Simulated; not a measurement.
Crystal: EuMn2P2.

```
Eu Mn P
1.0
     4.14300    0.00000    0.00000
    -2.07150    3.58794    0.00000
     0.00000    0.00000    7.03400
Eu Mn P
1 2 2
Direct
  0.00000 0.00000 0.00000
  0.66667 0.33333 0.38000
  0.33333 0.66667 0.62000
  0.66667 0.33333 0.74000
  0.33333 0.66667 0.26000
```

Base run:

```yaml
Program: an electronic-structure code
Functional: PBEsol
Potentials_or_basis: built-in PAW
Cutoff: "420 eV (not typed: the program's choice for these potentials)"
k_mesh: 8 × 8 × 4
Occupations: fermi-dirac, width 0.05 eV
Spin: no spin polarisation
```

Its results: band gap on the k mesh none (metal or under the smearing width); pressure -25.1 GPa; largest force 2.063 eV/Å.

Problem. The run is repeated on the same cell with these changes: spin from no spin polarisation to collinear spin, ferrimagnetic start. What comes out?

Solution. Band gap on the k mesh none (metal or under the smearing width); pressure -9.8 GPa; net moment 6.86 μB per cell; site moments Eu +6.65; Mn -3.61, +3.63; P -0.02 μB; largest force 1.096 eV/Å.

Caveats: without U or exact exchange the f levels are misplaced, which can close gaps and shift moments and volumes; the PAW data sets come from PBE, with cores solved anew for the run's functional, which leaves a small shift of forces and pressure; forces of over 1 eV/Å show positions far from the minimum, so gaps and moduli don't describe the material at rest; spin-orbit coupling is left out, which moves the levels of the heavy elements (some runs).

Run times: of two timed runs behind this (PBEsol single point; inputs of 5 atoms), the shorter needed 6.1 s of wall time and the longer 35 s, on 2 threads of Arm Neoverse V1. Launch command: `dft run input.yaml --threads 2 --pin off --max-ram 5632MiB --backend cpu --events-out ev --progress --plain --runs-dir out`. The hosts were shared, and the program was a development build.
